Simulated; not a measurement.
# CrTe (Pnma): one cell under locks on the spin (series 3), part 3 of 4

What does it cost to force the spins of CrTe (Pnma) into other sizes and orders? Cell and atoms stay fixed.

DFT PBEsol+U (U = 2 eV, J = 0.9 eV on Cr d, around-mean-field double counting), plane waves, PAW.

## (4) Antiferromagnetic site moments held at first, then free

Edit input.yaml of step 3 so:

```diff
@@ -6,6 +6,6 @@
   atoms:
-    - { symbol: Cr, position: [0.998, 0.75, 0.189], spin: 3.6 }
-    - { symbol: Cr, position: [0.002, 0.25, 0.811], spin: 3.6 }
-    - { symbol: Cr, position: [0.502, 0.25, 0.689], spin: 3.6 }
-    - { symbol: Cr, position: [0.498, 0.75, 0.311], spin: 3.6 }
+    - { symbol: Cr, position: [0.998, 0.75, 0.189], spin: 1.5 }
+    - { symbol: Cr, position: [0.002, 0.25, 0.811], spin: -1.5 }
+    - { symbol: Cr, position: [0.502, 0.25, 0.689], spin: 1.5 }
+    - { symbol: Cr, position: [0.498, 0.75, 0.311], spin: -1.5 }
     - { symbol: Te, position: [0.769, 0.75, 0.572] }
@@ -45,2 +45,9 @@
         matrix:
+          - [0.02, 0.0, 0.0, 0.0, 0.0]
+          - [0.0, 0.02, 0.0, 0.0, 0.0]
+          - [0.0, 0.0, 0.02, 0.0, 0.0]
+          - [0.0, 0.0, 0.0, 0.02, 0.0]
+          - [0.0, 0.0, 0.0, 0.0, 0.02]
+      s1down:
+        matrix:
           - [0.97, 0.0, 0.0, 0.0, 0.0]
@@ -50,9 +57,2 @@
           - [0.0, 0.0, 0.43115, 0.0, 0.69433]
-      s1down:
-        matrix:
-          - [0.02, 0.0, 0.0, 0.0, 0.0]
-          - [0.0, 0.02, 0.0, 0.0, 0.0]
-          - [0.0, 0.0, 0.02, 0.0, 0.0]
-          - [0.0, 0.0, 0.0, 0.02, 0.0]
-          - [0.0, 0.0, 0.0, 0.0, 0.02]
       s2up:
@@ -73,2 +73,9 @@
         matrix:
+          - [0.02, 0.0, 0.0, 0.0, 0.0]
+          - [0.0, 0.02, 0.0, 0.0, 0.0]
+          - [0.0, 0.0, 0.02, 0.0, 0.0]
+          - [0.0, 0.0, 0.0, 0.02, 0.0]
+          - [0.0, 0.0, 0.0, 0.0, 0.02]
+      s3down:
+        matrix:
           - [0.97, 0.0, 0.0, 0.0, 0.0]
@@ -78,9 +85,2 @@
           - [0.0, 0.0, -0.43115, 0.0, 0.69433]
-      s3down:
-        matrix:
-          - [0.02, 0.0, 0.0, 0.0, 0.0]
-          - [0.0, 0.02, 0.0, 0.0, 0.0]
-          - [0.0, 0.0, 0.02, 0.0, 0.0]
-          - [0.0, 0.0, 0.0, 0.02, 0.0]
-          - [0.0, 0.0, 0.0, 0.0, 0.02]
     ns_hold: { iters: 8 }
@@ -103,3 +103,2 @@
   spin_polarized: true
-  initial_magnetization: 14.4
-  spin_locking: { lock_magnetization: hard }
+  spin_locking: { lock_spins: true, n_iters: 12 }
```

The typed matrices put 0.97 on the chosen orbitals and 0.02 on the others, and are held for 8 cycles. The lock is temporary (n_iters 12) and is released on the way.

The run is started by

```
$ dft run input.yaml --threads 4 --pin off --max-ram 6144MiB --backend cpu --events-out ev --progress --plain --runs-dir out
```

Log:

```text
Warning: output.stress: scf.convergence.dr2_threshold = 1e-7 eV (the SCF's general default) is looser than the 8e-10 eV advised for a printed stress (1e-10 eV for each atom of the cell: 8). What an SCF threshold leaves in a stress goes as its square root, and in the free energy as the threshold itself, and one threshold admits the most on a small cell: of the crystals measured, under no hybrid functional and no lock of the moments, on runs that ended without the residual-converged pass, on stresses that held no estimate of that error, the worst erred by over 100 MPa in a component at 1e-7 eV an atom and by under 5 at 1e-10. Set scf.convergence.dr2_threshold to 8e-10 eV or tighter. The threshold is an SCF's pass mark: one that does not reach it within its budget of iterations ends unconverged, or closes short of it on a stop that the run arms, and scf.convergence.dr2_threshold's page says what that costs each kind of run
Warning: RAYON_NUM_THREADS=4 ignored (pool sized by the plan → 4); use --threads N
Cr: projections on atomic orbitals take those of the free atom [Ne] 3s2 3p6 3d5 4s1, of charge +0.00 (hamiltonian.pseudopotentials.projection_atoms); the dataset's partial waves leave at most 7.0e-7 of an orbital's norm unspanned inside its sphere
Te: projections on atomic orbitals take those of the free atom [Kr] 4d10 5s2 5p4, of charge +0.00 (hamiltonian.pseudopotentials.projection_atoms); the dataset's partial waves leave at most 7.8e-6 of an orbital's norm unspanned inside its sphere
Engine: dft, x86_64-unknown-linux-gnu
Pseudopotentials: kind: paw
Pseudopotential: Cr, paw, valence charge 14, recommended cutoff 420 eV (normal), Cr.paw
Pseudopotential: Te, paw, valence charge 16, recommended cutoff 420 eV (normal), Te.paw
Functional definition: PBEsol
  exchange = pbesol_x
  correlation = pbesol_c
Crystal: 8 atoms, lattice volume = 135.616 Å³
Basis set: ecut = 420 eV, 2659 PW (Γ), exchange–correlation on 80×50×90 points (8 copies of the dense FFT grid, shifted against one another)
Bands: 76, of which v1, the nominal top of the filled ones, is band 60 counted from 1 (59 counted from 0)
Symmetry: 4 space group operations
Space group: Pmn21 (ITA 31), of the structure as read, at distance tolerance 5.1e-5 Å
Magnetic group: BNS 62.445 (UNI 543), of the structure as read, at distance tolerance 5.1e-5 Å
k-points: 12 of 45 (time reversal used)
Non-local potential: Cr, projectors of the file, l = 0: 3, l = 1: 2, l = 2: 3, l = 3: 1
Non-local potential: Te, projectors of the file, l = 0: 2, l = 1: 2, l = 2: 2, l = 3: 2
PAW form: soft (Blöchl's): semilocal exchange-correlation on the pseudo side does not see the compensation charge
PAW frozen core: Cr, regenerated for the run's functional, and the local potential with it (the file was generated under x = pbe(κ = 0.804, μ = 0.2195149727645171), c = pbe(β = 0.06672455060314922))
PAW frozen core: Te, regenerated for the run's functional, and the local potential with it (the file was generated under x = pbe(κ = 0.804, μ = 0.2195149727645171), c = pbe(β = 0.06672455060314922))
PAW one-centre angular grid: Cr, 590 points (default); XC on 64 Gauss nodes
PAW one-centre angular grid: Te, 590 points (default); XC on 64 Gauss nodes
Initial density: superposition of atomic densities (chi_scale 0.1, normalization cell)
Starting moments: Σ|m| = 6 μB on 4 of 8 sites
Starting magnetic order: antiferromagnet; an inversion exchanges its spin sublattices: spin-degenerate at every k-point
Initial wavefunctions: pseudopotential atomic-orbital guess
Functional: x = pbesol(κ = 0.804, μ = 0.12345679012345678), c = pbesol(β = 0.046)
SCF iter   1: F=—  HF=-41002.741385 eV  |F-HF|=—  |Δ(HF+E_count)|=         —  Δρ=5.61e-2 (↑5.61e-2 ↓5.61e-2)  dr2=1.48e1  dr2_m=4.37e-1  M=0.000 μB ∫|m|=7.606 μB  β_m=0.30  ethr=3.10e-3  ⟨swp⟩=5.8  Hψ=6573  notcnv=0  defer=6
preconditioner: auto → Kerker (q_TF=auto, 2.673 Å⁻¹)  [metal: Δε(μ)=0.004 eV  Ē_g=7.974 eV  σ=0.050 eV  W_gap=0.04  n_scr=42 (ndim 8)  ℏωp=22.1 eV  f_vac=0.000  D(μ)=13.89/eV (n_scr^D=182)]
spin=Collinear: Kerker preconditioning applied to the charge; magnetization (m = ρ↑ − ρ↓) channel mixes plain (no charge-response kernel on spin).
SCF iter   2: F=—  HF=-41000.268292 eV  |F-HF|=—  |Δ(HF+E_count)|=    2.47e0  Δρ=2.51e-2 (↑2.51e-2 ↓2.51e-2)  dr2=2.05e0  dr2_m=3.27e-1  M=0.000 μB ∫|m|=7.716 μB  β_m=0.37  ethr=3.10e-3  ⟨swp⟩=2.9  Hψ=3572  notcnv=0  defer=204
SCF iter   3: F=—  HF=-40999.941993 eV  |F-HF|=—  |Δ(HF+E_count)|=   3.26e-1  Δρ=1.47e-2 (↑1.47e-2 ↓1.47e-2)  dr2=6.82e-1  dr2_m=1.34e-1  M=-0.000 μB ∫|m|=7.015 μB  β_m=0.51  ethr=1.71e-3  ⟨swp⟩=2.5  Hψ=2128  notcnv=0  defer=204
SCF iter   4: F=—  HF=-40999.971482 eV  |F-HF|=—  |Δ(HF+E_count)|=   2.95e-2  Δρ=7.46e-3 (↑7.46e-3 ↓7.42e-3)  dr2=1.59e-1  dr2_m=4.54e-2  M=0.000 μB ∫|m|=7.447 μB  β_m=0.52  ethr=5.68e-4  ⟨swp⟩=2.3  Hψ=2588  notcnv=0  defer=200
SCF iter   5: F=—  HF=-40999.958918 eV  |F-HF|=—  |Δ(HF+E_count)|=   1.26e-2  Δρ=2.30e-3 (↑2.23e-3 ↓2.30e-3)  dr2=2.91e-2  dr2_m=1.88e-3  M=0.001 μB ∫|m|=7.304 μB  β_m=0.73  ethr=1.32e-4  ⟨swp⟩=2.3  Hψ=2472  notcnv=0  defer=208
SCF iter   6: F=—  HF=-40999.954525 eV  |F-HF|=—  |Δ(HF+E_count)|=   4.39e-3  Δρ=1.60e-3 (↑1.23e-3 ↓1.60e-3)  dr2=1.44e-2  dr2_m=1.18e-4  M=-0.013 μB ∫|m|=7.289 μB  β_m=0.72  ethr=2.43e-5  ⟨swp⟩=2.0  Hψ=2266  notcnv=0  defer=208
SCF iter   7: F=—  HF=-40999.955598 eV  |F-HF|=—  |Δ(HF+E_count)|=   1.07e-3  Δρ=2.09e-3 (↑2.09e-3 ↓1.88e-3)  dr2=2.93e-2  dr2_m=1.21e-4  M=0.022 μB ∫|m|=7.294 μB  β_m=0.56  ethr=1.20e-5  ⟨swp⟩=2.0  Hψ=2093  notcnv=0  defer=208
SCF iter   8: F=—  HF=-40999.954668 eV  |F-HF|=—  |Δ(HF+E_count)|=   9.31e-4  Δρ=2.98e-4 (↑2.92e-4 ↓2.98e-4)  dr2=4.35e-4  dr2_m=1.28e-5  M=-0.001 μB ∫|m|=7.304 μB  β_m=0.73  ethr=1.20e-5  ⟨swp⟩=2.0  Hψ=1814  notcnv=0  defer=208
SCF iter   9: F=—  HF=-40999.954561 eV  |F-HF|=—  |Δ(HF+E_count)|=   1.07e-4  Δρ=1.51e-4 (↑1.51e-4 ↓6.92e-5)  dr2=3.70e-5  dr2_m=1.05e-5  M=0.004 μB ∫|m|=7.301 μB  β_m=0.73  ethr=3.63e-7  ⟨swp⟩=2.0  Hψ=2106  notcnv=0  defer=208
Mixer restart at iter 9: flushing history
[... 8 lines left out ...]
magnetisation lock released at iteration 16: constraint 0 (per_site) let go, since its release ramp ended; its penalty field is off from this iteration on; site 3, the furthest off its target of the 4 held (judged on the first density named): moment -1.374 μB on the last held iteration's output density (held at 0.33 of λ) and -1.411 μB on this iteration's input density, against a target of -1.500 μB
[... 17 lines left out ...]
SCF iter  34: F=—  HF=-41000.355018 eV  |F-HF|=—  |Δ(HF+E_count)|=   1.20e-5  Δρ=4.12e-5 (↑4.12e-5 ↓3.75e-5)  dr2=2.86e-6  dr2_m=7.28e-7  M=0.011 μB ∫|m|=6.289 μB  β_m=0.85  ethr=2.15e-9  ⟨swp⟩=2.7  Hψ=3250  notcnv=0  defer=218
SCF iter  35: F=—  HF=-41000.355019 eV  |F-HF|=—  |Δ(HF+E_count)|=   1.37e-6  Δρ=2.02e-5 (↑2.00e-5 ↓2.02e-5)  dr2=7.62e-7  dr2_m=3.43e-7  M=0.009 μB ∫|m|=6.290 μB  β_m=0.92  ethr=2.15e-9  ⟨swp⟩=2.1  Hψ=3083  notcnv=0  defer=218
SCF iter  36: F=—  HF=-41000.355021 eV  |F-HF|=—  |Δ(HF+E_count)|=   1.47e-6  Δρ=1.67e-5 (↑1.12e-5 ↓1.67e-5)  dr2=7.56e-7  dr2_m=1.14e-7  M=0.008 μB ∫|m|=6.292 μB  β_m=0.96  ethr=6.35e-10  ⟨swp⟩=3.0  Hψ=3299  notcnv=0  defer=216
SCF iter  37: F=—  HF=-41000.355021 eV  |F-HF|=—  |Δ(HF+E_count)|=   6.25e-7  Δρ=1.56e-5 (↑1.42e-5 ↓1.56e-5)  dr2=8.45e-7  dr2_m=1.17e-7  M=0.007 μB ∫|m|=6.292 μB  β_m=0.98  ethr=6.30e-10  ⟨swp⟩=2.0  Hψ=2061  notcnv=0  defer=216
SCF iter  38: F=—  HF=-41000.355022 eV  |F-HF|=—  |Δ(HF+E_count)|=   5.90e-7  Δρ=9.22e-6 (↑9.22e-6 ↓9.01e-6)  dr2=5.33e-8  dr2_m=7.85e-8  M=0.007 μB ∫|m|=6.292 μB  β_m=0.99  ethr=8.33e-11  ⟨swp⟩=9.1  Hψ=8622  notcnv=0
SCF iter  39: F=—  HF=-41000.355022 eV  |F-HF|=—  |Δ(HF+E_count)|=   5.63e-7  Δρ=1.30e-5 (↑1.30e-5 ↓9.00e-6)  dr2=4.93e-7  dr2_m=6.17e-8  M=0.006 μB ∫|m|=6.292 μB  β_m=1.00  ethr=4.44e-11  ⟨swp⟩=4.5  Hψ=5740  notcnv=0  recentre
SCF iter  40: F=—  HF=-41000.355023 eV  |F-HF|=—  |Δ(HF+E_count)|=   2.74e-7  Δρ=1.44e-5 (↑6.25e-6 ↓1.44e-5)  dr2=4.36e-7  dr2_m=4.62e-8  M=0.005 μB ∫|m|=6.292 μB  β_m=0.86  ethr=4.44e-11  ⟨swp⟩=2.4  Hψ=3101  notcnv=0
iter 41 did not close the SCF: its close was put off for a magnetic moment that had not settled (scf_convergence_deferred on its scf_iter line)
SCF iter  41: F=-41000.355023 eV  HF=-41000.355023 eV  |F-HF|=1.40e-9  |Δ(HF+E_count)|=   4.15e-7  Δρ=5.11e-6 (↑5.11e-6 ↓3.99e-6)  dr2=1.22e-8  dr2_m=1.84e-8  M=0.003 μB ∫|m|=6.292 μB  β_m=0.93  ethr=4.44e-11  ⟨swp⟩=3.0  Hψ=6542  notcnv=0
SCF iter  42: F=-41000.355023 eV  HF=-41000.355023 eV  |F-HF|=1.20e-8  |Δ(HF+E_count)|=   4.97e-8  Δρ=3.85e-6 (↑2.53e-6 ↓3.85e-6)  dr2=1.89e-8  dr2_m=6.62e-9  M=0.002 μB ∫|m|=6.292 μB  ethr=1.02e-11  ⟨swp⟩=1.8  Hψ=5182  notcnv=0
WARN: hamiltonian.hubbard: on 8 of 8 specified blocks the occupation matrix of this SCF's result fails the test of the specified filling. At site 0 ↑ (sites count from 0 in the list of atoms of the cell that this SCF solves) the least filled combination of the orbitals specified full has occupation 0.448, and the fullest combination of the orbitals specified empty has occupation 0.400; the filling counts as kept where the first is at least 0.75 and exceeds the second by more than 0.25. The same holds at site 0 ↓, site 1 ↑, site 1 ↓, site 2 ↑, site 2 ↓, site 3 ↑, site 3 ↓. The state of this SCF's result may not hold the specified filling, though these bounds can also misjudge a state that does. This warning does not say which state is lower in energy, or whether the specified filling is a self-consistent state at all; see hamiltonian.hubbard.sites[].starting_ns, Limitations, and scf.initial_density.shell_occupations in the input reference
SCF 1 converged in 42 iterations: F = -41000.355023 eV  dr2 = 1.89e-8
SCF converged after 42 iterations
Magnetization: 0.0024 μB (60.0012 up, 59.9988 down)
Absolute magnetization: 6.5388 μB (∫|ρ↑−ρ↓|, with the PAW one-centre terms)
Spin contamination: 4.0563 ħ² per cell (⟨S²⟩ above its minimum at these occupations)
Per-site moments (μB) at R_I (Å): [(1.1591992139227052, 0.9383094425203042), (-1.1580803035849292, 0.9383094425203041), (1.1591992139227043, 0.9383094425203041), (-1.1580803035849303, 0.9383094425203042), (-0.016453267558460185, 0.9383094425203042), (0.016422778235163013, 0.9383094425203041), (-0.016453267558460043, 0.9383094425203041), (0.016422778235162964, 0.9383094425203042)]
--- Magnetisation constraints (ε_frz = 1.0e-4 eV) ---
  site  kind      target   achieved (μB)  |Δ|max (μB)  g (eV/μB)  λ_eff  esc  ok  flags
  0     per_site  +1.5000  +1.1592        3.41e-1      -0.00e0    0.000  0    —   released
  1     per_site  -1.5000  -1.1581        3.42e-1      +0.00e0    0.000  0    —   released
  2     per_site  +1.5000  +1.1592        3.41e-1      -0.00e0    0.000  0    —   released
  3     per_site  -1.5000  -1.1581        3.42e-1      +0.00e0    0.000  0    —   released
Free energy (F): -41000.355023 eV
Harris-Foulkes:  -41000.355023 eV  (|F-HF|=1.20e-8)
Internal energy: -41000.348168 eV  (E = F + TS)
E sigma→0 (E₀):  -41000.351596 eV
Entropy (-TS):   -0.006855 eV (-0.857 meV/atom)
Fermi energy:    17.287228 eV
--- Per-component energies (eV) ---
  E_band       = -1266.334298
  E_kinetic    = 2138.457341
  E_local      = -9087.135659  (includes V_loc(G=0)·N_el)
  E_nonlocal   = -885.918150
  E_hartree    = 5112.835573
  E_xc         = -1060.143423
  E_vxc        = -1143.436732  (∫ρ·V_xc dr)
  E_hubbard    = -2.176345  (on-site DFT+U / exact-exchange correction)
  E_vhub       = -4.352636  (the Hubbard potential's part of the band-sum identity)
  E_paw        = -23029.531506  (= ΣΔE_a)
  E_vpaw       = -2509.611958  (= ΣTr[D̂ρ^β])
  E_aug_tail   = 0.000697  (compensation charges beyond the density's cutoff)
  E_ewald      = -14188.875956
  E_core_change = 2.139259  (= ΣΔE_core)
  E_smearing   = -0.006855  (= −TS)
  E_closure    = -0.000000  (closes the sum)
  Σ components = -41000.355023   (vs F -41000.355023, Δ=0.00e0)
--- DFT+U+J on-site energies (Liechtenstein; amf double counting; per corrected site; eV) ---
  site 0 (l=d): U=2.0000  J=0.9000  Tr N=5.4999  E_int=20.681077  E_dc=21.224683  E_U=-0.543606
  site 1 (l=d): U=2.0000  J=0.9000  Tr N=5.4999  E_int=20.680594  E_dc=21.225160  E_U=-0.544566
  site 2 (l=d): U=2.0000  J=0.9000  Tr N=5.4999  E_int=20.681077  E_dc=21.224683  E_U=-0.543606
  site 3 (l=d): U=2.0000  J=0.9000  Tr N=5.4999  E_int=20.680594  E_dc=21.225160  E_U=-0.544566
--- Specified on-site occupations, and those of the state reported ---
  electrons in the specified blocks: 16.0000 specified, 21.9996 found
  site 1 (l=d) ↑: largest change of an orbital's occupation 0.6563; electrons 0.1000 specified, 2.0467 found; spectral distance 0.9644
  site 3 (l=d) ↑: largest change of an orbital's occupation 0.6563; electrons 0.1000 specified, 2.0467 found; spectral distance 0.9644
  site 2 (l=d) ↓: largest change of an orbital's occupation 0.6558; electrons 0.1000 specified, 2.0461 found; spectral distance 0.9639
  site 0 (l=d) ↓: largest change of an orbital's occupation 0.6558; electrons 0.1000 specified, 2.0461 found; spectral distance 0.9639
  site 1 (l=d) ↓: largest change of an orbital's occupation 0.5219; electrons 3.9000 specified, 3.4531 found; spectral distance 0.6578
  site 3 (l=d) ↓: largest change of an orbital's occupation 0.5219; electrons 3.9000 specified, 3.4531 found; spectral distance 0.6578
  site 0 (l=d) ↑: largest change of an orbital's occupation 0.5215; electrons 3.9000 specified, 3.4538 found; spectral distance 0.6576
  site 2 (l=d) ↑: largest change of an orbital's occupation 0.5215; electrons 3.9000 specified, 3.4538 found; spectral distance 0.6576
--- Forces (eV/Å), atoms counted from 1 ---
  atom   1  Cr    -1.61579035     0.00000000     2.77238869
  atom   2  Cr     1.61513300     0.00000000    -2.77280089
  atom   3  Cr     1.61579035     0.00000000     2.77238869
  atom   4  Cr    -1.61513300     0.00000000    -2.77280089
  atom   5  Te     3.42009547     0.00000000     2.33485748
  atom   6  Te    -3.42002995     0.00000000    -2.33445455
  atom   7  Te    -3.42009547     0.00000000     2.33485748
  atom   8  Te     3.42002995     0.00000000    -2.33445455
  max |Σ_I F_I| component: 1.85e-5 eV/Å
--- Stress (GPa, compression-positive) ---
       27.992846       0.000000       0.000000
        0.000000      12.566685       0.000000
        0.000000       0.000000      24.959690
  P = ⅓ Tr σ = 21.8397 GPa (218.397 kbar)
--- Band table (eV; the first three rows and the last of 24) ---
  k-point 0 ↑: bands = ["-54.4524", "-54.4512", "-53.1872", "-53.1866", "-26.1198", "-26.1166", "-26.0031", "-26.0007", "-25.9537", "-25.9513", "-24.8475", "-24.8463", "-24.7907", "-24.7890", "-24.7039", "-24.6984", "-20.4471", "-20.4371", "-20.4363", "-20.4360", "-20.4327", "-20.4257", "-20.4203", "-20.4195", "-20.4155", "-20.4147", "-20.4140", "-20.4133", "-20.4126", "-20.4123", "-20.4083", "-20.4082", "-20.4060", "-20.4060", "-20.4019", "-20.3995", "2.2418", "4.5112", "4.8740", "5.1223", "9.3544", "9.5880", "11.8017", "12.1075", "12.5340", "13.0445", "13.1150", "13.5895", "13.7103", "14.1727", "14.6222", "15.1804", "15.2838", "15.7482", "15.9750", "16.1581", "16.4640", "16.5963", "16.7239", "16.7283", "17.2457", "17.3070", "17.9222", "18.2141", "18.7866", "18.8210", "19.1720", "19.5527", "19.6962", "20.3694", "20.7613", "21.1594", "21.2024", "21.4172", "22.4078", "22.6018"]
[... 3 lines left out ...]
Occupation matrices written to <dir>
--- Löwdin populations: 8 sites ---
  site symbol       q [e]    m [muB]
     0     Cr     14.0174     1.4344
     1     Cr     14.0173    -1.4331
     2     Cr     14.0174     1.4344
     3     Cr     14.0173    -1.4331
     4     Te     15.7956    -0.0605
     5     Te     15.7956     0.0604
     6     Te     15.7956    -0.0605
     7     Te     15.7956     0.0604
  spilling = 0.006236 (of n_electrons = 120.000000)
--- Occupation matrices: 4 shells (run DFT+U table (all-electron-ortho-atomic); ε = 1.57e-2) ---
  Cr0 d_3D: site group Cs (m)
  Cr0 d_3D up     Tr n = 3.4538  λ = 0.379 0.448 0.837 0.861 0.928  [yz 0.51 A''(1.00) | xz 0.82 A'(1.00) | x2-y2 0.52 A'(1.00) | xy 0.51 A''(1.00) | x2-y2 0.41 A'(1.00)]
  Cr0 d_3D dn     Tr n = 2.0461  λ = 0.181 0.283 0.332 0.573 0.676  [z2 0.56 A'(1.00) | x2-y2 0.59 A'(1.00) | xy 0.51 A''(1.00) | yz 0.51 A''(1.00) | xz 0.90 A'(1.00)]
  specified occupation → Cr0 d_3D up: matrix, ‖Δ‖_F = 0.6868, Tr Δ = +0.4462, displaced = 0.6212, d_λ = 0.6576; orbital distance = 0.2932
  specified occupation → Cr0 d_3D dn: matrix, ‖Δ‖_F = 0.9639, Tr Δ = -1.9461, displaced = 0.9731, d_λ = 0.9639; orbital distance = 0.0000
  Cr1 d_3D: site group Cs (m)
  Cr1 d_3D up     Tr n = 2.0467  λ = 0.181 0.283 0.332 0.574 0.676  [z2 0.56 A'(1.00) | x2-y2 0.59 A'(1.00) | xy 0.51 A''(1.00) | yz 0.51 A''(1.00) | xz 0.90 A'(1.00)]
  Cr1 d_3D dn     Tr n = 3.4531  λ = 0.379 0.448 0.837 0.861 0.928  [yz 0.51 A''(1.00) | xz 0.82 A'(1.00) | x2-y2 0.52 A'(1.00) | xy 0.51 A''(1.00) | x2-y2 0.41 A'(1.00)]
  specified occupation → Cr1 d_3D up: matrix, ‖Δ‖_F = 0.9644, Tr Δ = -1.9467, displaced = 0.9734, d_λ = 0.9644; orbital distance = 0.0000
  specified occupation → Cr1 d_3D dn: matrix, ‖Δ‖_F = 0.6871, Tr Δ = +0.4469, displaced = 0.6214, d_λ = 0.6578; orbital distance = 0.2933
  Cr2 d_3D: site group Cs (m)
  Cr2 d_3D up     Tr n = 3.4538  λ = 0.379 0.448 0.837 0.861 0.928  [yz 0.51 A''(1.00) | xz 0.82 A'(1.00) | x2-y2 0.52 A'(1.00) | xy 0.51 A''(1.00) | x2-y2 0.41 A'(1.00)]
  Cr2 d_3D dn     Tr n = 2.0461  λ = 0.181 0.283 0.332 0.573 0.676  [z2 0.56 A'(1.00) | x2-y2 0.59 A'(1.00) | xy 0.51 A''(1.00) | yz 0.51 A''(1.00) | xz 0.90 A'(1.00)]
  specified occupation → Cr2 d_3D up: matrix, ‖Δ‖_F = 0.6868, Tr Δ = +0.4462, displaced = 0.6212, d_λ = 0.6576; orbital distance = 0.2932
  specified occupation → Cr2 d_3D dn: matrix, ‖Δ‖_F = 0.9639, Tr Δ = -1.9461, displaced = 0.9731, d_λ = 0.9639; orbital distance = 0.0000
  Cr3 d_3D: site group Cs (m)
  Cr3 d_3D up     Tr n = 2.0467  λ = 0.181 0.283 0.332 0.574 0.676  [z2 0.56 A'(1.00) | x2-y2 0.59 A'(1.00) | xy 0.51 A''(1.00) | yz 0.51 A''(1.00) | xz 0.90 A'(1.00)]
  Cr3 d_3D dn     Tr n = 3.4531  λ = 0.379 0.448 0.837 0.861 0.928  [yz 0.51 A''(1.00) | xz 0.82 A'(1.00) | x2-y2 0.52 A'(1.00) | xy 0.51 A''(1.00) | x2-y2 0.41 A'(1.00)]
  specified occupation → Cr3 d_3D up: matrix, ‖Δ‖_F = 0.9644, Tr Δ = -1.9467, displaced = 0.9734, d_λ = 0.9644; orbital distance = 0.0000
  specified occupation → Cr3 d_3D dn: matrix, ‖Δ‖_F = 0.6871, Tr Δ = +0.4469, displaced = 0.6214, d_λ = 0.6578; orbital distance = 0.2933
  Tr n, λ and their labels are of the run-group-symmetrised matrices; stabiliser: 8 of 16 elements of G0×{1,Θ} (closed), max defect 8.0e-4 at τ = 3.3e-3
```

Run time: 35 s. Hardware: 4 threads of Intel Xeon at 2.70GHz, shared host; peak memory 0.72 GiB.

It ends with no gap, pressure 21.8 GPa, moments in spheres Cr 1.16, -1.16 μB, largest force component 3.42 eV/Å, 4 symmetry operations imposed. The program reports that the typed filling wasn't kept.

How the shells are filled (orbitals counted by the eigenvalues of the occupation matrices):

| shell | channel | electrons | over 0.8 | 0.2 to 0.8 | under 0.2 |
| --- | --- | --- | --- | --- | --- |
| Cr 3d (atom 1) | up | 3.45 | 3 | 2 | 0 |
| Cr 3d (atom 1) | down | 2.05 | 0 | 4 | 1 |
| Cr 3d (atom 2) | up | 2.05 | 0 | 4 | 1 |
| Cr 3d (atom 2) | down | 3.45 | 3 | 2 | 0 |

Spin moments on the atoms, as numbers (put along z; the direction is arbitrary without spin–orbit coupling):

| atom | x (μB) | y (μB) | z (μB) |
| --- | --- | --- | --- |
| Cr1 | 0.00 | 0.00 | 1.16 |
| Cr2 | 0.00 | 0.00 | -1.16 |
| Cr3 | 0.00 | 0.00 | 1.16 |
| Cr4 | 0.00 | 0.00 | -1.16 |

(Part 3 of 4 ends here.)
